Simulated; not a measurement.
# HoSi2 (I4_1/amd): reference runs

Reference runs on HoSi2: the cell as given.

Everything below comes from runs of the program. Logs are shortened: lines on timing, memory, paths and dates and some standing lists are left out, and cuts for length are marked.

## Step 1: The crystal as given

The structure is tetragonal, space group I4_1/amd (No. 141). Conventional cell: a = 3.951 Å, b = 3.951 Å, c = 14.702 Å, α = 90.00°, β = 90.00°, γ = 90.00°. Ho (site symmetry -4m2) has 12 Si at 3.04 to 3.16 Å as nearest neighbours. Si (site symmetry 2mm) has 3 Si at 2.35 to 2.41 Å as nearest neighbours.

The cell comes from a database or a generator and needn't be the stable form of this composition.

## Step 2: Single point, PBE, collinear spin, ferromagnetic start

input.yaml

```yaml
crystal:
  lattice:
    - [-1.975437, 1.975437, 7.351151]
    - [1.975437, -1.975437, 7.351151]
    - [1.975437, 1.975437, -7.351151]
  atoms:
    - { symbol: Ho, position: [0.5, 0.5, 0.0], spin: 4.0 }
    - { symbol: Ho, position: [0.25, 0.75, 0.5], spin: 4.0 }
    - { symbol: Si, position: [0.081983, 0.081983, 0.0] }
    - { symbol: Si, position: [0.668017, 0.168017, 0.5] }
    - { symbol: Si, position: [0.918017, 0.918017, 0.0] }
    - { symbol: Si, position: [0.831983, 0.331983, 0.5] }
hamiltonian:
  xc: pbe
  pseudopotentials: { kind: paw }
magnetization:
  spin_polarized: true
kpoints:
  mp_grid: { grid: [9, 9, 9] }
scf:
  occupations: { method: fermi_dirac, width: 0.05 }
output:
  forces: true
  stress: true
  eigenvalues: true
  write_density: true
  write_potential: true
  elf: true
  volumetric_format: npy
```

Potentials or basis: built-in PAW.

Started as:

```sh
dft run input.yaml --threads 2 --pin off --max-ram 5120MiB --backend cpu --events-out ev --progress --plain --runs-dir out
```

What it wrote:

```text
Warning: where this run starts from atoms, the 4f shell of Ho (site 0, from 0) starts with a moment of 3.52 μB, by Hund's first rule and in the place of the 4.00 μB that the deck gives it, the electrons of either spin spread evenly over its orbitals. The first iterations hold it so, then one of them chooses the order of the orbitals in the run's own bands; that SCF has its whole band count from the start. From atoms the spins of two such shells start parallel, and a state with them opposed can lie lower; the other sense is tried behind the close alone, where the run goes by scf.lower_state_search: standard or full and nothing bars that. To start from spheres of the given moment, with no order chosen, type scf.initial_density.shell_occupations: []
Warning: where this run starts from atoms, the 4f shell of Ho (site 1, from 0) starts with a moment of 3.52 μB, by Hund's first rule and in the place of the 4.00 μB that the deck gives it, the electrons of either spin spread evenly over its orbitals. The first iterations hold it so, then one of them chooses the order of the orbitals in the run's own bands; that SCF has its whole band count from the start. From atoms the spins of two such shells start parallel, and a state with them opposed can lie lower; the other sense is tried behind the close alone, where the run goes by scf.lower_state_search: standard or full and nothing bars that. To start from spheres of the given moment, with no order chosen, type scf.initial_density.shell_occupations: []
Warning: RAYON_NUM_THREADS=2 ignored (pool sized by the plan → 2); use --threads N
basis.fft_grid_basis auto: the FFT boxes are laid along the combinations [[1, -1, 0], [0, 1, 0], [1, 0, 1]] of the cell's own vectors, 5.587, 7.864 and 3.951 Å long. The dense box has 40×54×27 points. Along the cell's own vectors, as sized, it would have 54×54×54, 2.70 times as many. Of the 16 symmetry operations that the crystal satisfies within crystal.symmetry.tolerance (time reversal apart; of a slab, those that keep its plane) the dense box along the cell's own vectors carries 16, and the one as laid loses 14 of those. basis.fft_grid_basis: typed keeps the cell's own vectors: state it where this run's energies or levels are differenced outside the engine with another run's, or held beside a run that keeps those vectors. Those combinations have planes normal to reciprocal vector 3, as the cell's own vectors have. Each planar average written beside output.write_density, output.write_potential has a row for each plane of the box: 27. The volumetric files lie along those combinations, not along the cell's own vectors: a cube or XSF file states them, and fields.json those of NumPy files.
Engine: dft, x86_64-unknown-linux-gnu
Pseudopotentials: kind: paw
Pseudopotential: Ho, paw, valence charge 21, recommended cutoff 420 eV (normal), Ho.paw
Pseudopotential: Si, paw, valence charge 4, recommended cutoff 420 eV (normal), Si.paw
Functional definition: PBE
  parameter kappa = 0.804
  parameter beta = 0.06672455060314922
  exchange = pbe_x(kappa = kappa, mu = beta*pi^2/3)
  correlation = pbe_c(beta = beta)
Crystal: 6 atoms, lattice volume = 114.747 Å³
Basis set: ecut = 420 eV, 2261 PW (Γ), FFT grids on a1−a2, a2, a1+a3, exchange–correlation on 80×108×54 points (8 copies of the dense FFT grid, shifted against one another)
Bands: 40, of which v1, the nominal top of the filled ones, is band 29 counted from 1 (28 counted from 0)
Symmetry: 16 space group operations
Space group: I41/amd (ITA 141), of the structure as read, at distance tolerance 4.9e-5 Å
Magnetic group: BNS 141.551 (UNI 1211), of the structure as read, at distance tolerance 4.9e-5 Å
k-points: 75 of 729
Non-local potential: Ho, projectors of the file, l = 0: 3, l = 1: 2, l = 2: 2, l = 3: 3
Non-local potential: Si, projectors of the file, l = 0: 2, l = 1: 2, l = 2: 2
PAW form: soft (Blöchl's): semilocal exchange-correlation on the pseudo side does not see the compensation charge
PAW one-centre angular grid: Ho, 590 points (default); XC on 64 Gauss nodes
PAW one-centre angular grid: Si, 110 points (default); XC on 64 Gauss nodes
Initial density: superposition of atomic densities (chi_scale 0.1, normalization cell, long waves kept (reshape's long-wave potential 0.00 eV rms))
Initial wavefunctions: pseudopotential atomic-orbital guess
Functional: x = pbe(κ = 0.804, μ = 0.2195149727645171), c = pbe(β = 0.06672455060314922)
SCF iter   1: F=—  HF=-25184.139540 eV  |F-HF|=—  |Δ(HF+E_count)|=         —  Δρ=1.58e-2 (↑1.22e-2 ↓1.58e-2)  dr2=4.50e-1  dr2_m=3.01e-2  M=6.762 μB ∫|m|=7.205 μB  β_m=0.30  ethr=3.10e-3  ⟨swp⟩=7.2  Hψ=27804  notcnv=0  defer=20
preconditioner: auto → Kerker (q_TF=auto, 2.435 Å⁻¹)  [metal: Δε(μ)=0.000 eV  Ē_g=9.374 eV  σ=0.050 eV  W_gap=0.00  n_scr=32 (ndim 8)  ℏωp=25.5 eV  f_vac=0.000  D(μ)=41.57/eV (n_scr^D=1038)]
spin=Collinear: Kerker preconditioning applied to the charge; magnetization (m = ρ↑ − ρ↓) channel mixes plain (no charge-response kernel on spin).
SCF iter   2: F=—  HF=-25183.997506 eV  |F-HF|=—  |Δ(HF+E_count)|=   1.42e-1  Δρ=1.14e-2 (↑9.56e-3 ↓1.14e-2)  dr2=2.69e-1  dr2_m=1.78e-2  M=6.738 μB ∫|m|=7.222 μB  β_m=0.65  ethr=7.75e-4  ⟨swp⟩=2.0  Hψ=8012  notcnv=0  defer=131
[... 45 lines left out ...]
SCF iter  18: F=—  HF=-25184.997560 eV  |F-HF|=—  |Δ(HF+E_count)|=   3.56e-2  Δρ=4.52e-4 (↑4.52e-4 ↓4.07e-4)  dr2=2.46e-4  dr2_m=2.30e-5  M=6.887 μB ∫|m|=7.316 μB  β_m=0.82  ethr=1.67e-5  ⟨swp⟩=3.0  Hψ=24669  notcnv=0  defer=385
SCF iter  19: F=—  HF=-25184.997714 eV  |F-HF|=—  |Δ(HF+E_count)|=         —  Δρ=3.54e-4 (↑7.21e-5 ↓3.54e-4)  dr2=1.90e-4  dr2_m=2.49e-5  M=6.897 μB ∫|m|=7.323 μB  ethr=4.25e-7  ⟨swp⟩=2.0  Hψ=20371  notcnv=0  defer=384
Mixer restart at iter 19: flushing history
SCF iter  20: F=—  HF=-25185.075510 eV  |F-HF|=—  |Δ(HF+E_count)|=         —  Δρ=4.06e-5 (↑4.06e-5 ↓2.31e-5)  dr2=9.29e-7  dr2_m=7.73e-7  M=6.894 μB ∫|m|=7.274 μB  β_m=0.82  ethr=2.25e-9  ⟨swp⟩=7.5  Hψ=36449  notcnv=0  defer=347
SCF iter  21: F=—  HF=-25185.075511 eV  |F-HF|=—  |Δ(HF+E_count)|=   9.09e-7  Δρ=6.78e-5 (↑2.45e-5 ↓6.78e-5)  dr2=8.19e-6  dr2_m=5.20e-7  M=6.894 μB ∫|m|=7.274 μB  β_m=0.71  ethr=1.60e-9  ⟨swp⟩=3.0  Hψ=21965  notcnv=0  defer=347  recentre
SCF iter  22: F=—  HF=-25185.075512 eV  |F-HF|=—  |Δ(HF+E_count)|=   5.54e-7  Δρ=1.78e-5 (↑1.78e-5 ↓1.73e-5)  dr2=2.11e-7  dr2_m=2.66e-7  M=6.894 μB ∫|m|=7.274 μB  β_m=0.66  ethr=1.60e-9  ⟨swp⟩=3.0  Hψ=20276  notcnv=0  defer=347
SCF iter  23: F=—  HF=-25185.075512 eV  |F-HF|=—  |Δ(HF+E_count)|=   5.83e-7  Δρ=1.59e-5 (↑4.43e-6 ↓1.59e-5)  dr2=5.11e-7  dr2_m=3.78e-8  M=6.895 μB ∫|m|=7.275 μB  β_m=0.81  ethr=3.64e-10  ⟨swp⟩=2.3  Hψ=17558  notcnv=0  defer=347
SCF iter  24: F=—  HF=-25185.075512 eV  |F-HF|=—  |Δ(HF+E_count)|=   1.73e-8  Δρ=1.62e-6 (↑1.62e-6 ↓1.62e-6)  dr2=6.32e-9  dr2_m=4.71e-10  M=6.895 μB ∫|m|=7.275 μB  β_m=0.90  ethr=3.64e-10  ⟨swp⟩=2.1  Hψ=17529  notcnv=0  defer=347
SCF iter  25: F=-25185.075512 eV  HF=-25185.075512 eV  |F-HF|=7.46e-8  |Δ(HF+E_count)|=   3.17e-8  Δρ=7.92e-6 (↑7.02e-7 ↓7.92e-6)  dr2=7.21e-8  dr2_m=1.60e-8  M=6.895 μB ∫|m|=7.275 μB  ethr=1.09e-11  ⟨swp⟩=11.6  Hψ=74417  notcnv=0
SCF 2 converged in 25 iterations: F = -25185.075512 eV  dr2 = 7.21e-8
SCF converged after 25 iterations
Magnetization: 6.8952 μB (32.4476 up, 25.5524 down)
Absolute magnetization: 7.2630 μB (∫|ρ↑−ρ↓|, with the PAW one-centre terms)
Spin contamination: 0.2259 ħ² per cell (⟨S²⟩ above its minimum at these occupations)
Per-site moments (μB) at R_I (Å): [(3.529378810763723, 1.255081285535096), (3.529378810763723, 1.2550812855350955), (-0.01593053537407091, 0.9676020784975167), (-0.01593053537406996, 0.9676020784975167), (-0.016072677103564616, 0.9676020784975169), (-0.01607267710356461, 0.9676020784975169)]
Free energy (F): -25185.075512 eV
Harris-Foulkes:  -25185.075512 eV  (|F-HF|=7.46e-8)
Internal energy: -25185.020492 eV  (E = F + TS)
E sigma→0 (E₀):  -25185.048002 eV
Entropy (-TS):   -0.055020 eV (-9.170 meV/atom)
Fermi energy:    12.077551 eV
--- Per-component energies (eV) ---
  E_band       = 100.742800
  E_kinetic    = 909.299001
  E_local      = -8509.020957  (includes V_loc(G=0)·N_el)
  E_nonlocal   = 1356.836090
  E_hartree    = 3707.329725
  E_xc         = -614.580285
  E_vxc        = -639.879124  (∫ρ·V_xc dr)
  E_paw        = -16057.528348  (= ΣΔE_a)
  E_vpaw       = -431.184266  (= ΣTr[D̂ρ^β])
  E_aug_tail   = 0.000106  (compensation charges beyond the density's cutoff)
  E_ewald      = -5977.355824
  E_smearing   = -0.055020  (= −TS)
  E_closure    = 0.000000  (closes the sum)
  Σ components = -25185.075512   (vs F -25185.075512, Δ=0.00e0)
--- Forces (eV/Å), atoms counted from 1 ---
  atom   1  Ho     0.00000000     0.00000000     0.07726226
  atom   2  Ho    -0.00000000     0.00000000    -0.07726226
  atom   3  Si     0.00000000     0.00000000    -0.15445948
  atom   4  Si    -0.00000000     0.00000000     0.15445948
  atom   5  Si     0.00000000     0.00000000     0.13651133
  atom   6  Si    -0.00000000     0.00000000    -0.13651133
  max |Σ_I F_I| component: 0.00e0 eV/Å
--- Stress (GPa, compression-positive) ---
        0.724276       0.000000       0.000000
        0.000000       0.886645      -0.000000
        0.000000      -0.000000      -1.870744
  P = ⅓ Tr σ = -0.0866 GPa (-0.866 kbar)
--- Band table (eV; the first three rows and the last of 250) ---
  k-point 0 ↑: bands = ["-35.8486", "-35.8449", "-10.9604", "-10.8202", "-10.8187", "-10.8168", "-10.8084", "-10.8053", "0.1619", "2.3318", "3.4882", "8.6556", "8.6577", "8.7845", "8.9037", "8.9206", "8.9613", "9.0306", "9.0590", "9.2661", "9.4343", "9.4603", "9.6626", "9.7026", "9.7676", "9.8798", "9.9639", "9.9856", "10.3007", "10.4063", "10.4138", "11.5062", "11.6192", "12.0951", "13.6010", "14.4731", "14.4834", "14.4838", "14.5040", "14.6454"]
  k-point 1 ↑: bands = ["-35.8475", "-35.8441", "-10.9501", "-10.8395", "-10.8359", "-10.8290", "-10.8229", "-10.8118", "0.3896", "2.4213", "3.6664", "8.0063", "8.0213", "8.6142", "8.8929", "8.9342", "8.9881", "9.0014", "9.0552", "9.0580", "9.4353", "9.4398", "9.4581", "9.7137", "9.7552", "9.8846", "9.9042", "9.9328", "10.0530", "10.1226", "11.4091", "11.5345", "12.0492", "12.5792", "13.0475", "13.4300", "14.5592", "14.7288", "14.8997", "15.4146"]
  k-point 2 ↑: bands = ["-35.8447", "-35.8420", "-10.9251", "-10.8818", "-10.8796", "-10.8685", "-10.8617", "-10.8129", "0.9812", "2.7149", "3.8914", "6.9861", "7.1100", "8.1130", "8.6983", "8.9650", "8.9914", "8.9986", "9.0113", "9.0273", "9.1872", "9.3670", "9.4353", "9.5453", "9.8046", "9.8827", "9.8935", "9.9103", "9.9177", "10.0113", "11.2374", "11.2746", "12.2632", "12.4788", "12.9478", "13.7746", "15.0250", "15.9413", "16.0046", "16.2490"]
  k-point 124 ↓: bands = ["-34.3128", "-34.3127", "-9.8263", "-9.8204", "-9.7631", "-9.7373", "-9.7324", "-9.7061", "0.9482", "0.9790", "5.8244", "5.9540", "8.1596", "8.9214", "9.7167", "10.1794", "10.6298", "11.2439", "11.3276", "11.5622", "11.5676", "11.6612", "11.6843", "11.9408", "12.0787", "12.1071", "12.3006", "12.6672", "12.7842", "12.8341", "12.9446", "12.9613", "13.1080", "13.5742", "14.3329", "14.6654", "14.7061", "14.8356", "15.3976", "15.8107"]
```

It took 1.8 min on 2 threads of AMD EPYC 9B45 (Zen 5), shared host; peak memory 1.3 GiB.

What came out:

| Item | Value |
| --- | --- |
| Free energy | -25185.0755 eV |
| Pressure | -0.1 GPa |
| Band gap on the k mesh | none (metal or under the smearing width) |
| Net moment | 6.90 μB per cell |
| Absolute moment | 7.26 μB per cell |
| Site moments | Ho +3.53; Si -0.02 μB |

Levels at points of the mesh, in eV from the Fermi level:
Spin up:
| k point | band 30 | band 31 | band 32 | band 33 | band 34 | band 35 |
| --- | --- | --- | --- | --- | --- | --- |
| (0.00, 0.00, 0.00) | -1.67 | -1.66 | -0.57 | -0.46 | 0.02 | 1.52 |
Spin down:
```
           k point  band 24  band 25  band 26  band 27  band 28  band 29
(0.00, 0.00, 0.00)    -0.42    -0.35    -0.01     0.05     0.25     0.67
```

Caveat: the magnetic or orbital state may not be the lowest; spin-orbit coupling is left out, which moves the levels of the heavy elements; without U or exact exchange the f levels are misplaced, which can close gaps and shift moments and volumes. The state reached can hang on the start; a lower one may exist.
